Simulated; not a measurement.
SiO2, one structure, two calculations

Cell: an entry of the Crystallography Open Database (COD; perhaps a calculated or model structure) whose atoms were relaxed with PBE, the cell held.

```cif
data_SiO2
_symmetry_space_group_name_H-M 'I2_12_12_1'
_symmetry_Int_Tables_number 24
_cell_length_a 4.1154
_cell_length_b 4.4201
_cell_length_c 15.5724
_cell_angle_alpha 90.000
_cell_angle_beta 90.000
_cell_angle_gamma 90.000
loop_
_atom_site_label
_atom_site_type_symbol
_atom_site_symmetry_multiplicity
_atom_site_Wyckoff_symbol
_atom_site_fract_x
_atom_site_fract_y
_atom_site_fract_z
Si1 Si 4 c 0.0000 0.2500 0.3108
Si3 Si 4 c 0.5000 0.7500 0.0627
O5 O 8 d 0.7397 0.5659 0.1282
O9 O 4 a 0.8224 0.0000 0.2500
O11 O 4 b 0.7500 0.0563 0.5000
```

One atom of each set is listed; the run and its k-mesh use a cell of 12 atoms with edges of 8.35, 8.35, 8.35 Å.

First run. Computed with an electronic-structure code: DFT, PBE, plane waves and PAW, scalar-relativistic, 420 eV cutoff, Γ-centred 7×7×7 k-points, Fermi–Dirac smearing 0.02 eV.

```json
{"site": "Si1", "V_zz (10²¹ V/m²)": "1.29", "η": "0.50"}
{"site": "Si3", "V_zz (10²¹ V/m²)": "4.67", "η": "0.05"}
{"site": "O5", "V_zz (10²¹ V/m²)": "8.75", "η": "0.69"}
{"site": "O9", "V_zz (10²¹ V/m²)": "8.74", "η": "0.54"}
{"site": "O11", "V_zz (10²¹ V/m²)": "9.27", "η": "0.83"}
```

Second run. The same atoms and settings, except that the functional is r2SCAN and the cutoff is 500 eV.

(1) What does the second run give?

## Answers

(1) 

```tsv
site	V_zz	η	change of V_zz
Si1	1.27	0.47	-0.02
Si3	4.59	0.05	-0.08
O5	8.74	0.71	-0.01
O9	8.70	0.54	-0.04
O11	9.29	0.85	+0.02
```

The largest change of V_zz is on Si3, from 4.67 to 4.59. In per cent, |V_zz| changes by -2 to -1 on Si, 0 on O (all sites that start above 0.5).

For the first run: At this cell the principal stresses reach 5 GPa in size with PBE, which can matter for small gradients.
For the second run: The largest force is 0.5 eV/Å, so the atoms aren't at the calculated equilibrium and relaxing them would move these values.

Time and hardware: of two timed runs behind this (inputs of 12 atoms), the shorter took 33 s of wall time and the longer 40 s, on one thread of AMD EPYC 9R45 (Zen 5). Launch command: `dft run input.yaml --threads 1 --pin off --max-ram 3072MiB --backend cpu --events-out ev --progress --plain --runs-dir out`. The hosts were shared, and the program was a development build.
